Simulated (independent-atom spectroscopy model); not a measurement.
Electron backscattering and penetration of In₂Pt

Material: In₂Pt, density 10.945 g/cm³ (from a cell in the Crystallography Open Database). Simulated by single-scattering Monte Carlo in a thick homogeneous target (6000 tracks per energy, so values carry statistical noise): Dirac partial-wave elastic cross sections of free atoms and continuous slowing down by the Joy-Luo formula, without straggling or secondary electrons. Tracks are followed down to 3 % of the beam energy or 100 eV, whichever is larger.

Beam tilt 0° from the normal.

```
beam (keV)  backscatter coefficient  mean exit energy / beam energy  depth holding 99 % of tracks (nm)  median deposition depth (nm)  radius holding 90 % of exits (nm)
         2                     0.41                            0.72                                 33                           9.1                                 14
         7                     0.43                            0.74                                190                            52                                 90
        10                     0.43                            0.75                                310                            89                                150
```

Run: 0.61 s of CPU time on 1 thread of Intel(R) Xeon(R) Processor @ 2.60GHz (shared host), peak memory 0.87 GiB.
